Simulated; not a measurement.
Wanted: the native input for a run.

```yaml
Task: band structure
Functional: PBEsol
Potentials_or_basis: all-electron LAPW, inner shells corrected to Dirac's equation
Cutoff: 285 eV (chosen from the basis error)
Basis_error_allowed: 0.002 eV/atom
k_mesh: 10 × 10 × 9
Occupations: fermi-dirac, width 0.05 eV
Spin: no spin polarisation
```

Crystal: B2W.

```
W B
1.0
     3.02000    0.00000    0.00000
    -1.51000    2.61540    0.00000
     0.00000    0.00000    3.05000
W B
1 2
Direct
  0.00000 0.00000 0.00000
  0.66667 0.33333 0.50000
  0.33333 0.66667 0.50000
```

The input as run:

input.yaml

```yaml
crystal:
  lattice:
    - [3.02, 0.0, 0.0]
    - [-1.51, 2.6153967194, 0.0]
    - [0.0, 0.0, 3.05]
  atoms:
    - { symbol: W, position: [0.0, 0.0, 0.0] }
    - { symbol: B, position: [0.6666666667, 0.3333333333, 0.5] }
    - { symbol: B, position: [0.3333333333, 0.6666666667, 0.5] }
kpoints:
  mp_grid: { grid: [10, 10, 9] }
  band_path:
    path:
      - [0.0, 0.0, 0.0]
      - [0.5, 0.0, 0.0]
      - [0.3333333333, 0.3333333333, 0.0]
      - [0.0, 0.0, 0.0]
      - [0.0, 0.0, 0.5]
      - [0.5, 0.0, 0.5]
      - [0.3333333333, 0.3333333333, 0.5]
      - [0.0, 0.0, 0.5]
    npoints: 8
scf:
  occupations: { method: fermi_dirac, width: 0.05 }
hamiltonian:
  xc: pbesol
  pseudopotentials:
    kind: all_electron
    lapw: { basis_error: 0.002 }
    dirac_shells: { W: ["4p", "4d"] }
output:
  forces: true
  stress: true
  eigenvalues: true
```

Potentials or basis: all-electron LAPW, inner shells corrected to Dirac's equation.

Command:

```sh
$ dft run input.yaml --threads 2 --pin off --max-ram 8192MiB --backend cpu --events-out ev --progress --plain --runs-dir out
```

It gave:

```
Pressure                : 29.7 GPa
Band gap along the path : none (metal or under the smearing width)
```

Caveat: the pressure on the cell as given is tens of GPa; spin-orbit coupling is left out, which moves the levels of the heavy elements.

Wall time 9 s on 2 threads of Arm Neoverse V2, with other jobs on the host, peak memory 0.37 GiB.
